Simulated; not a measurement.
**Trial inputs on TiPd**

The reference input for the program (plane-wave DFT with PAW):

```yaml
crystal:
  lattice:
    - [3.18, 0.0, 0.0]
    - [0.0, 3.18, 0.0]
    - [0.0, 0.0, 3.18]
  atoms:
    - { symbol: Ti, position: [0.5, 0.5, 0.5] }
    - { symbol: Pd, position: [0.0, 0.0, 0.0] }
basis:
  ecutwfc: 420
kpoints:
  mp_grid: { grid: [4, 4, 4] }
hamiltonian:
  xc: pbe
scf:
  occupations: { method: gaussian, width: 0.1 }
output:
  forces: true
  stress: true
  eigenvalues: true
```

Command:

```bash
dft run input.yaml --threads 1 --pin off --max-ram 1331MiB --backend cpu --events-out ev --progress --plain --runs-dir out
```

The run converges in 6 SCF iterations on 10 irreducible k-points: pressure -0.82 GPa, no gap.

The inputs are trials, many of them unsound on purpose. Their numbers show the effect of the settings and aren't properties of the material. Each trial's input is given as a difference from the reference's; energies are extrapolated to zero smearing where there is one, and pressure is positive in compression. Charged cells sit in a uniform background, and their pressures hang on that convention.

Trial 1:

```diff
 basis:
-  ecutwfc: 420
+  ecutwfc: 610
 scf:
-  occupations: { method: gaussian, width: 0.1 }
+  occupations: { method: methfessel_paxton }
 output:
+  polarization: {}
```

What happens?

The program refuses the input:

```text
Error: output.polarization with scf.occupations: <smearing|tetrahedron|explicit> — the Berry phase is that of a manifold of filled bands, the same in number at every k-point — a smearing, tetrahedron or explicit fill defines no such manifold; use scf.occupations.method: fixed on an insulating deck
```

Next try, with these keys changed back:

```diff
 scf:
-  occupations: { method: methfessel_paxton }
+  occupations: { method: gaussian, width: 0.1 }
```

The message stays the same; the change is kept.

Next try, with these keys changed back:

```diff
 output:
-  polarization: {}
```

The run converges in 6 SCF iterations on 10 irreducible k-points: energy 1.93 meV per atom below the reference, pressure -0.84 GPa, no gap.

Trial 2:

```diff
+total_charge: -0.1
 basis:
-  ecutwfc: 420
+  ecutwfc: 370
 kpoints:
-  mp_grid: { grid: [4, 4, 4] }
+  mp_grid: { kspacing: 1.3 }
+  band_path: { path: [[0, 0, 0], [0.5, 0, 0], [0.5, 0.5, 0.5]], npoints: 4 }
 scf:
-  occupations: { method: gaussian, width: 0.1 }
+  occupations: { method: fermi_dirac, width: "100 K" }
+  mixing: { algorithm: msr1, ndim: 1, preconditioner: kerker }
+  initial_density: { chi_scale: 0, normalization: atom }
+  max_iter: 81
```

What does the program give?

The run converges in 36 SCF iterations on 4 irreducible k-points: pressure 4.37 GPa (with the neutralising background of the charged cell), no gap. It warns that the cutoff lies under the recommended one, 420 eV for these potentials.

Trial 3:

```diff
 basis:
+  ecutrho_ratio: 1
 kpoints:
+  band_path: { path: [[0, 0, 0], [0.5, 0, 0], [0.5, 0.5, 0.5]], npoints: 8 }
 scf:
-  occupations: { method: gaussian, width: 0.1 }
+  occupations: { method: fixed }
+  n_extra_bands: 8
+  mixing: { algorithm: broyden, preconditioner: local_kerker }
+  initial_density: { chi_scale: 0, normalization: atom }
+  max_iter: 61
```

How does this run end?

The run converges in 11 SCF iterations on 10 irreducible k-points: energy 41.6 meV per atom above the reference, pressure 11.81 GPa, no gap. It warns that bands overlap at the filling; that the density cutoff lies under the recommended one; that the bands looked metallic on the way.

Trial 4:

```diff
 kpoints:
-  mp_grid: { grid: [4, 4, 4] }
+  mp_grid: { kspacing: 0.98 }
 hamiltonian:
-  xc: pbe
+  xc: lda
 scf:
-  occupations: { method: gaussian, width: 0.1 }
+  occupations: { method: fermi_dirac, width: "3000 K" }
+  mixing: { algorithm: broyden, beta: 0.039 }
+  max_iter: 68
```

What does the program give?

The run converges in 13 SCF iterations on 4 irreducible k-points: pressure -10.74 GPa, no gap.

Trial 5 (strained):

```diff
 crystal:
   lattice:
-    - [3.18, 0.0, 0.0]
-    - [0.0, 3.18, 0.0]
-    - [0.0, 0.0, 3.18]
+    - [3.2351310941, 0.011194589, 0.0057179495]
+    - [0.011194589, 3.2169975442, 0.0099665055]
+    - [0.0057179495, 0.0099665055, 3.1980110145]
 basis:
-  ecutwfc: 420
+  ecutwfc: "30 Ry"
```

What does the program give?

The run converges in 6 SCF iterations on 36 irreducible k-points: energy 11.3 meV per atom above the reference, pressure -5.55 GPa, no gap. It warns that the cutoff lies under the recommended one, 420 eV for these potentials.

Trial 6:

```diff
 crystal:
   atoms:
-    - { symbol: Ti, position: [0.5, 0.5, 0.5] }
-    - { symbol: Pd, position: [0.0, 0.0, 0.0] }
+    - { symbol: Ti, position: [0.5, 0.5, 0.5], spin: 0.1 }
+    - { symbol: Pd, position: [0.0, 0.0, 0.0], spin: 0.1 }
-basis:
-  ecutwfc: 420
+basis: {}
 kpoints:
-  mp_grid: { grid: [4, 4, 4] }
+  mp_grid: { grid: [3, 1, 1], shift: [0.25, 0.25, 0.25] }
 scf:
-  occupations: { method: gaussian, width: 0.1 }
+  occupations: { method: tetrahedron, width: 0.05 }
+  lower_state_search: "off"
+  max_iter: 95
 output:
+  populations: true
+magnetization:
+  spin_polarized: true
+relax:
+  adjacent_minimum: "off"
+  f_tol: 0.004
+  max_steps: 5
```

What does the program give?

It warns that forces under tetrahedra are unreliable; that the smearing width isn't read; that the SCF threshold is loose for the stress; that the mesh lowers the symmetry; that forces and stress under tetrahedra may miss the energy's slope. The run stops unconverged after 95 SCF iterations:

```text
Error: did not converge after 95 iterations: dr2 = 2.64e-4 (threshold 1.00e-7), under the density mixer `msr1`, which `scf.mixing.algorithm: auto` chose by the deck's other keys (type `scf.mixing.algorithm: msr1` to keep it); raise `scf.max_iter`, which need not help a stalled SCF …
```

Next try, with these keys changed back:

```diff
 scf:
-  occupations: { method: tetrahedron, width: 0.05 }
+  occupations: { method: gaussian, width: 0.1 }
```

The relaxation ends after 1 step and 21 SCF iterations, 0.00 meV per atom in free energy under its start, at 16.08 Å³/atom: energy 132 meV per atom below the reference, pressure -0.73 GPa, no gap, cell moment 1.33 μB. It warns that the SCF threshold is loose for the stress; that the mesh lowers the symmetry.

Trial 7:

```diff
-basis:
-  ecutwfc: 420
+basis: {}
 kpoints:
-  mp_grid: { grid: [4, 4, 4] }
+  mp_grid: { grid: [3, 4, 4] }
 hamiltonian:
-  xc: pbe
+  xc: pw92
 scf:
+  max_iter: 30
+  convergence: { dr2_threshold: "1e-5 eV" }
 output:
-  stress: true
+  stress: false
```

What happens?

The run converges in 6 SCF iterations on 12 irreducible k-points: no gap. It warns that the SCF threshold is loose for the forces; that the mesh lowers the symmetry.

Trial 8:

```diff
 hamiltonian:
-  xc: pbe
+  xc: revpbe
 scf:
+  lower_state_search: standard
+  max_iter: 30
+  convergence: { dr2_threshold: "1e-4 eV" }
```

How does this run end?

The run converges in 6 SCF iterations on 10 irreducible k-points: pressure 1.88 GPa, no gap. It warns that the SCF threshold is loose for the forces; that the SCF threshold is loose for the stress.

Trial 9:

```diff
+total_charge: -1
 basis:
-  ecutwfc: 420
+  ecutwfc: "11 Ha"
 hamiltonian:
+  hubbard: { sites: [{ species: Ti, l: d, u_eff: 2.3 }] }
 scf:
+  n_extra_bands: 3
+  max_iter: 300
```

What does the program give?

The run converges in 36 SCF iterations on 10 irreducible k-points: pressure -8.73 GPa (with the neutralising background of the charged cell), no gap. It warns that the cutoff lies under the recommended one, 420 eV for these potentials; that the count of filled bands differs between k-points. Under a U the state reached may not be the lowest.

Trial 10 (volume scaled):

```diff
 crystal:
   lattice:
-    - [3.18, 0.0, 0.0]
-    - [0.0, 3.18, 0.0]
-    - [0.0, 0.0, 3.18]
+    - [3.2114871963, 0.0, 0.0]
+    - [0.0, 3.2114871963, 0.0]
+    - [0.0, 0.0, 3.2114871963]
 basis:
+  ecutrho_ratio: 4
+  precision: f64
 kpoints:
-  mp_grid: { grid: [4, 4, 4] }
+  mp_grid: { grid: [2, 2, 3] }
 hamiltonian:
-  xc: pbe
+  xc: pbesol
```

What happens?

The run converges in 7 SCF iterations on 6 irreducible k-points: pressure -8.96 GPa, no gap. It warns that the mesh lowers the symmetry.

Trial 11:

```diff
 crystal:
   atoms:
-    - { symbol: Ti, position: [0.5, 0.5, 0.5] }
-    - { symbol: Pd, position: [0.0, 0.0, 0.0] }
+    - { symbol: Ti, position: [0.5, 0.5, 0.5], spin: 1.0 }
+    - { symbol: Pd, position: [0.0, 0.0, 0.0], spin: 1.0 }
 kpoints:
-  mp_grid: { grid: [4, 4, 4] }
+  mp_grid: { grid: [2, 2, 2], shift: [0, 0, 0.5] }
 scf:
+  lower_state_search: "off"
 output:
+  populations: true
+magnetization:
+  spin_polarized: true
+relax:
+  adjacent_minimum: "off"
+  f_tol: 0.02
+  max_steps: 5
```

What does the program give?

The relaxation ends after 1 step and 19 SCF iterations, 0.00 meV per atom in free energy under its start, at 16.08 Å³/atom: energy 131 meV per atom above the reference, pressure 1.75 GPa, no gap, cell moment 0.00 μB. It warns that the count of filled bands differs between k-points; that the starting moments were lost; that the SCF threshold is loose for the stress; that the mesh lowers the symmetry.

Trial 12:

```diff
 crystal:
+  symmetry: { tolerance: 0.001 }
 basis:
-  ecutwfc: 420
+  xc_grid: 3
 kpoints:
-  mp_grid: { grid: [4, 4, 4] }
+  mp_grid: { grid: [1, 1, 1], shift: [0.5, 0.5, 0] }
 hamiltonian:
-  xc: pbe
+  xc: pw92
 scf:
+  algorithm: density_mixing
+  max_iter: 67
```

How does this run end?

The run converges in 16 SCF iterations on 1 irreducible k-point: pressure 4.25 GPa, no gap.

Timing: 14 of the runs behind this (inputs of 2 atoms; 1 unconverged or failed) lasted 1.4 to 9.4 s of wall time each (median 2.6 s), on one thread (processor not recorded). For example: LDA single point (3 runs), 1.4 to 1.6 s each; PBEsol single point, 1.6 s; revPBE single point, 2 s; PBE single point (5 runs), 1.7 to 4.4 s each; PBE relaxation (2 runs), 3.6 to 3.7 s each; PBE+U single point, 7 s. This isn't a like-for-like benchmark. The program was a development build.
